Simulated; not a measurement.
SnPd at several levels of theory

One geometry, relaxed with PBE, and single points on it; plane waves with PAW potentials, scalar-relativistic unless the row names spin-orbit coupling. No spin polarisation. Meshes are on the primitive cell of 8 atoms. Gaps are the least over mesh and band path; pressure is positive in compression. Smearing is Gaussian, 0.10 eV.

Space group Pnma (No. 62). a = 6.218 Å, b = 3.990 Å, c = 6.438 Å, α = 90.00°, β = 90.00°, γ = 90.00°
```json
{"atom": "Sn", "site": "4c", "symmetry": ".m.", "x": "0.8092", "y": "0.7500", "z": "0.5948"}
{"atom": "Pd", "site": "4c", "symmetry": ".m.", "x": "0.9895", "y": "0.7500", "z": "0.1883"}
```

```csv
level,cutoff (eV),k mesh,gap (eV),pressure (GPa),rough cost with bands (core-min)
PBE,420,6×10×6,0,0.0,7
```

**Question.** What do r2SCAN, PBEsol give on the same cell?

**Answer.**
```json
{"level": "r2SCAN", "cutoff (eV)": "500", "k mesh": "6×10×6", "gap (eV)": "0", "pressure (GPa)": "-3.2", "rough cost with bands (core-min)": "10"}
{"level": "PBEsol", "cutoff (eV)": "420", "k mesh": "6×10×6", "gap (eV)": "0", "pressure (GPa)": "-5.5", "rough cost with bands (core-min)": "6"}
```

Hardware used for the timed runs behind this: 2 threads of Arm Neoverse V1. The hosts were shared with other jobs. The program was a development build.
